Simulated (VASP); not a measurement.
# HfS2 (P-3m1) in VASP: notebook

The runs below take HfS2 through phonons, band structure, with PBEsol, PBE, LDA.

Program: VASP 6.6.1. These are calculated values, not measurements. Logs are shortened: lines on timing, memory, paths and dates and some standing lists are left out, and cuts for length are marked.

**Measured values to compare with.**

“Stress-Tuned Optical Transitions in Layered 1T-MX2 (M= Hf, Zr, Sn; X= S, Se) Crystals”, 2022, arxiv:2210.12074 quotes, for a bulk crystal of HfS2: band gap 1.96 eV (indirect).

The results are compared with them further down.

### Step 1. Starting point

Symmetry: P-3m1, No. 164, trigonal system. Conventional cell: a = 3.640 Å, b = 3.640 Å, c = 6.056 Å, α = 90.00°, β = 90.00°, γ = 120.00°. Hf (site symmetry -3m) is surrounded by 6 S at 2.54 Å. S (site symmetry 3m) has 3 Hf at 2.54 Å as nearest neighbours.

The cell is a database's computed one.

### Step 2. Phonons, PBEsol

POSCAR

```
HfS2
1.0
    3.6396641800      0.0000000000      0.0000000000
   -1.8198320900      3.1520416411      0.0000000000
    0.0000000000      0.0000000000      6.0555624700
Hf S
1 2
Direct
    0.0000000000      0.0000000000      0.0000000000
    0.3333333333      0.6666666667      0.2360479500
    0.6666666667      0.3333333333      0.7639520500
```

INCAR.step1

```
PREC     = Accurate       # precision mode
ENCUT    = 600            # plane-wave cutoff, eV
EDIFF    = 1E-8           # SCF threshold, eV
ISMEAR   = -1             # smearing method
SIGMA    = 0.05           # smearing width, eV
LREAL    = False          # projectors in reciprocal space
LASPH    = True           # aspherical terms in the spheres
NELM     = 100            # most SCF steps
ALGO     = Normal         # electronic algorithm
ISIF     = 3              # what is computed and relaxed
LWAVE    = False          # write WAVECAR
LCHARG   = False          # write CHGCAR
GGA      = PS             # functional
IBRION   = 2              # ionic algorithm
NSW      = 40             # ionic steps
EDIFFG   = -0.002         # ionic threshold
```

INCAR.step2

```
PREC     = Accurate       # precision mode
ENCUT    = 600            # plane-wave cutoff, eV
EDIFF    = 1E-8           # SCF threshold, eV
ISMEAR   = -1             # smearing method
SIGMA    = 0.05           # smearing width, eV
LREAL    = False          # projectors in reciprocal space
LASPH    = True           # aspherical terms in the spheres
NELM     = 100            # most SCF steps
ALGO     = Normal         # electronic algorithm
ISIF     = 2              # what is computed and relaxed
LWAVE    = False          # write WAVECAR
LCHARG   = False          # write CHGCAR
GGA      = PS             # functional
IBRION   = 8              # ionic algorithm
NSW      = 1              # ionic steps
```

KPOINTS

```
Automatic mesh
0
Gamma
  6 6 4
```

Potentials or basis: VASP PAW PBE potentials, release 64 (Hf_pv, S).

Started as:

```bash
$ cat potpaw_PBE.64/Hf_pv/POTCAR potpaw_PBE.64/S/POTCAR > POTCAR
$ cp INCAR.step1 INCAR
$ mpirun -np 1 vasp_std > vasp.out
$ cp CONTCAR POSCAR
$ cp INCAR.step2 INCAR
$ mpirun -np 1 vasp_std > vasp.out
```

OUTCAR:

```text
PREC = Accurate
   ENCUT = 600
   EDIFF = 1E-8
   ISMEAR = -1
   LREAL = False
   LASPH = True
   NELM = 100
   ISIF = 2
   GGA = PS
   IBRION = 8
   NSW = 1

 ion  position               nearest neighbor table
   1  0.000  0.000  0.000-   2 2.53   3 2.53   2 2.53   3 2.53   3 2.53   2 2.53
   2  0.333  0.667  0.243-   1 2.53   1 2.53   1 2.53
   3  0.667  0.333  0.757-   1 2.53   1 2.53   1 2.53

  LATTYP: Found a hexagonal cell.
 ALAT       =     3.5922400056
 C/A-ratio  =     1.6540265342

  Lattice vectors:

 A1 = (   3.5922400056,  -0.0000000000,   0.0000000000)
 A2 = (  -1.7961200028,   3.1109711014,   0.0000000000)
 A3 = (   0.0000000000,   0.0000000000,   5.9416602865)

Analysis of symmetry for initial positions (statically):
=====================================================================
 Subroutine PRICEL returns:
 Original cell was already a primitive cell.

 Routine SETGRP: Setting up the symmetry group for a
 hexagonal supercell.

 Subroutine GETGRP returns: Found 12 space group operations
 (whereof 12 operations were pure point group operations)
 out of a pool of 24 trial point group operations.

The static configuration has the point symmetry D_3d.

Analysis of symmetry for dynamics (positions and initial velocities):
=====================================================================
 Subroutine PRICEL returns:
 Original cell was already a primitive cell.

 Routine SETGRP: Setting up the symmetry group for a
 hexagonal supercell.

 Subroutine GETGRP returns: Found 12 space group operations
 (whereof 12 operations were pure point group operations)
 out of a pool of 24 trial point group operations.

The dynamic configuration has the point symmetry D_3d.

 Subroutine INISYM returns: Found 12 space group operations
 (whereof 12 operations are pure point group operations),
 and found     1 'primitive' translations

----------------------------------------------------------------------------------------

                                     Primitive cell

  volume of cell :      66.4002

  direct lattice vectors                    reciprocal lattice vectors
     3.592240006 -0.000000000  0.000000000     0.278377836  0.160721519  0.000000000
    -1.796120003  3.110971101  0.000000000     0.000000000  0.321443037  0.000000000
     0.000000000  0.000000000  5.941660286     0.000000000  0.000000000  0.168303126

  length of vectors
     3.592240006  3.592240006  5.941660286     0.321443037  0.321443037  0.168303126

  position of ions in fractional coordinates (direct lattice)
     0.000000000  0.000000000  0.000000000
     0.333333333  0.666666667  0.243085637
     0.666666667  0.333333333  0.756914363

  ion indices of the primitive-cell ions
   primitive index   ion index
                 1           1
                 2           2
                 3           3

----------------------------------------------------------------------------------------

 KPOINTS: Automatic mesh

Automatic generation of k-mesh.
 Grid dimensions read from file:
 generate k-points for:    6    6    4

 Generating k-lattice:

  Cartesian coordinates                     Fractional coordinates (reciprocal lattice)
[... 104 lines left out ...]
  ext. energy  EPLUGINS =         0.00000000
  ---------------------------------------------------
  free energy    TOTEN  =       -24.05352942 eV

  energy without entropy =      -24.05352468  energy(sigma->0) =      -24.05352705

 E-fermi :   3.7223     XC(G=0):  -9.8528

 val. band max:        3.2344133417   @ k =   0.0000   0.0000   0.0000
 cond. band min:       4.1933719792   @ k =   0.5000   0.0000   0.5000
 fundamental gap:      0.9589586375
 Fermi energy:         3.7222632942

 k-point     1 :       0.0000    0.0000    0.0000
  band No.  band energies     occupation
      1     -27.3733      2.00000
      2     -27.2482      2.00000
      3     -27.2482      2.00000
      4      -9.9233      2.00000
      5      -8.1589      2.00000
      6      -1.6339      2.00000
      7       0.4697      2.00000
      8       0.4697      2.00000
      9       3.1973      1.99994
     10       3.2344      1.99988
     11       3.2344      1.99988
     12       5.1944      0.00000
     13       5.1944      0.00000
     14       5.7629      0.00000
[... 403 lines left out ...]
      4      -8.2567      2.00000
      5      -8.2567      2.00000
      6      -0.5590      2.00000
      7      -0.5386      2.00000
      8      -0.5386      2.00000
      9       1.0317      2.00000
     10       1.3757      2.00000
     11       1.3757      2.00000
     12       6.0277      0.00000
     13       6.5714      0.00000
     14       6.5714      0.00000
     15       9.5863      0.00000

------------------------ aborting loop because EDIFF is reached ----------------------------------------

  FORCE on cell =-STRESS in cart. coord.  units (eV):
  Direction    XX          YY          ZZ          XY          YZ          ZX
  --------------------------------------------------------------------------------------
  -------------------------------------------------------------------------------------
  Total        0.0019460      0.0019460     -0.0030047      0.0000000      0.0000000      0.0000000
  in kB        0.0469549      0.0469549     -0.0725000      0.0000000      0.0000000      0.0000000
  external PRESSURE =       0.0071366 kB  Pullay stress =       0.0000000 kB

 VOLUME and BASIS-vectors are now :
 -----------------------------------------------------------------------------
  energy-cutoff  :      600.00
  volume of cell :       66.40
      direct lattice vectors                 reciprocal lattice vectors
     3.592240006 -0.000000000  0.000000000     0.278377836  0.160721519  0.000000000
    -1.796120003  3.110971101  0.000000000     0.000000000  0.321443037  0.000000000
     0.000000000  0.000000000  5.941660286     0.000000000  0.000000000  0.168303126

 POSITION                                       TOTAL-FORCE (eV/Angst)
 -----------------------------------------------------------------------------------
      0.00000      0.00000      0.00000        -0.000000      0.000000      0.000000
     -0.00000      2.07398      1.44433         0.000000     -0.000000     -0.000726
      1.79612      1.03699      4.49733        -0.000000      0.000000      0.000726
 -----------------------------------------------------------------------------------
    total drift:                                0.000000     -0.000000     -0.000000

  FREE ENERGIE OF THE ION-ELECTRON SYSTEM (eV)
  ---------------------------------------------------
  free  energy   TOTEN  =       -24.0535294223 eV

  energy  without entropy=      -24.0535246779  energy(sigma->0) =      -24.05352705

[... ionic steps 2 to 3 ...]

--------------------------------------- Ionic step        4  -------------------------------------------

------------------------ aborting loop because EDIFF is reached ----------------------------------------
[... 11 lines left out ...]
[... ionic steps 8 to 8 ...]

--------------------------------------- Ionic step        9  -------------------------------------------

 Free energy of the ion-electron system (eV)
  ---------------------------------------------------
  ---------------------------------------------------
  free energy    TOTEN  =        -0.12541061 eV

  energy without entropy =       -0.12541059

------------------------ aborting loop because EDIFF is reached ----------------------------------------

 INTERNAL STRAIN TENSOR  FOR ION    2  DIRECTION 3   (eV/Angst):
 -----------------------------------------------------------------------------
   -10.27828  0.00000 -0.00000
    -0.00000-10.27828  0.00000
    -0.00000  0.00000-17.18658

 INTERNAL STRAIN TENSOR FOR ION    3 for displacements in x,y,z  (eV/Angst):
          X           Y           Z          XY          YZ          ZX
  --------------------------------------------------------------------------------
  x     0.00000     0.00000     0.00000    -3.87467    -0.00000    10.57133
  y    -3.87467     3.87467    -0.00000     0.00000    11.52134    -0.00000
  z    10.27828    10.27828    17.18658    -0.00000    -0.00000     0.00000

 SECOND DERIVATIVES (NOT SYMMETRIZED)
 ------------------------------------
               1X          1Y          1Z          2X          2Y          2Z          3X          3Y          3Z
  1X    -3.582989    0.000000    0.000000    1.791495   -0.000000    0.000000    1.791495   -0.000000    0.000000
  1Y     0.000000   -3.582989    0.000000   -0.000000    1.791495    0.000000   -0.000000    1.791495    0.000000
  1Z    -0.000000    0.000000  -16.331110    0.000000   -0.000000    8.165555    0.000000   -0.000000    8.165555
  2X     1.791507   -0.000000    0.000000   -4.856053    0.000000    0.000000    3.064546   -0.000000    0.000000
  2Y    -0.000000    1.791507   -0.000000    0.000000   -4.856053    0.000000   -0.000000    3.064546    0.000000
  2Z     0.000000    0.000000    8.168181    0.000000   -0.000000  -10.302964   -0.000000    0.000000    2.134783
  3X     1.791507   -0.000000    0.000000    3.064546   -0.000000    0.000000   -4.856053    0.000000    0.000000
  3Y    -0.000000    1.791507   -0.000000   -0.000000    3.064546    0.000000    0.000000   -4.856053    0.000000
  3Z     0.000000    0.000000    8.168181   -0.000000    0.000000    2.134783    0.000000   -0.000000  -10.302964

 Eigenvectors and eigenvalues of the dynamical matrix
 ----------------------------------------------------

   1 f  =    9.736418 THz    61.175718 2PiTHz  324.771942 cm-1    40.266571 meV
             X         Y         Z           dx          dy          dz
      0.000000  0.000000  0.000000     0.000000   -0.000000   -0.000000
     -0.000000  2.073981  1.444332     0.000000   -0.000000   -0.707107
      1.796120  1.036990  4.497328    -0.000000    0.000000    0.707107
[... 43 lines left out ...]
   9 f/i=    0.000652 THz     0.004097 2PiTHz    0.021752 cm-1     0.002697 meV
             X         Y         Z           dx          dy          dz
      0.000000  0.000000  0.000000     0.000000    0.000000    0.857749
     -0.000000  2.073981  1.444332     0.000000    0.000000    0.363501
      1.796120  1.036990  4.497328     0.000000    0.000000    0.363501

--------------------------------------------------------------------------------------------------------

 ELASTIC MODULI CONTR FROM IONIC RELAXATION (kBar)
 Direction    XX          YY          ZZ          XY          YZ          ZX
 --------------------------------------------------------------------------------
 XX        -501.3636   -318.4219   -685.3928      0.0000    271.9888      0.0000
 YY        -318.4219   -501.3636   -685.3928      0.0000   -271.9888     -0.0000
 ZZ        -685.3928   -685.3928  -1146.0640      0.0000     -0.0000      0.0000
 XY           0.0000      0.0000      0.0000    -91.4708      0.0000    249.5616
 YZ         271.9888   -271.9888     -0.0000      0.0000   -808.7596     -0.0000
 ZX           0.0000     -0.0000      0.0000    249.5616     -0.0000   -680.8834
 --------------------------------------------------------------------------------
```

Wall time 11 min (1 thread of Intel Xeon Platinum 8559C (Emerald Rapids), shared host); peak memory 0.41 GiB.

Results:

```
Relaxed volume                                          : 22.13 Å³/atom
Relaxed cell                                            : a = 3.592 Å, b = 3.592 Å, c = 5.942 Å, α = 90.00°, β = 90.00°, γ = 120.00°
Space group after relaxing (to 0.05 Å)                  : P-3m1 (No. 164)
Highest phonon frequency at Γ, LO-TO splitting left out : 325 cm⁻¹
```

Step by step:
```csv
step,energy change (eV),largest force (eV/Å),pressure (GPa),volume (Å³)
1,0.0000,0.0755,-1.84,69.47
2,0.0013,0.4149,2.38,66.84
3,-0.0090,0.1551,0.12,68.18
4,-0.0116,0.0682,0.01,68.05
5,-0.0120,0.0224,-0.05,67.99
6,-0.0121,0.0238,-0.03,67.92
7,-0.0124,0.0279,0.02,67.71
8,-0.0129,0.0363,0.13,67.29
9,-0.0133,0.0534,0.37,66.45
10,-0.0134,0.0502,0.35,66.44
11,-0.0134,0.0404,0.29,66.41
12,-0.0136,0.0210,0.17,66.34
13,-0.0136,0.0176,-0.06,66.20
14,-0.0136,0.0011,0.05,66.27
15,-0.0136,0.0010,0.05,66.28
16,-0.0136,0.0003,0.03,66.32
17,-0.0136,0.0008,0.00,66.40
```

Final structure:
```cif
data_structure
_symmetry_space_group_name_H-M 'P 1'
_symmetry_Int_Tables_number 1
_cell_length_a 3.5922
_cell_length_b 3.5922
_cell_length_c 5.9417
_cell_angle_alpha 90.000
_cell_angle_beta 90.000
_cell_angle_gamma 120.000
_cell_volume 66.40
loop_
_atom_site_label
_atom_site_type_symbol
_atom_site_fract_x
_atom_site_fract_y
_atom_site_fract_z
_atom_site_occupancy
Hf1 Hf 0.00000 0.00000 0.00000 1
S1 S 0.33333 0.66667 0.24309 1
S2 S 0.66667 0.33333 0.75691 1
```

Phonon frequencies in cm⁻¹ (negative: imaginary):
| q point | frequencies |
| --- | --- |
| (0.000, 0.000, 0.000) | 0 0 0 144 144 259 259 307 325 |

Caveat: the PAW data sets were made with another functional, which shifts forces and pressure a little; this functional lacks dispersion, which binds the layers, so the pressure and a relaxed spacing across them are unreliable. The run has no spin-orbit coupling, so splittings on Hf are missing.

(Part 1 of 3 ends here.)
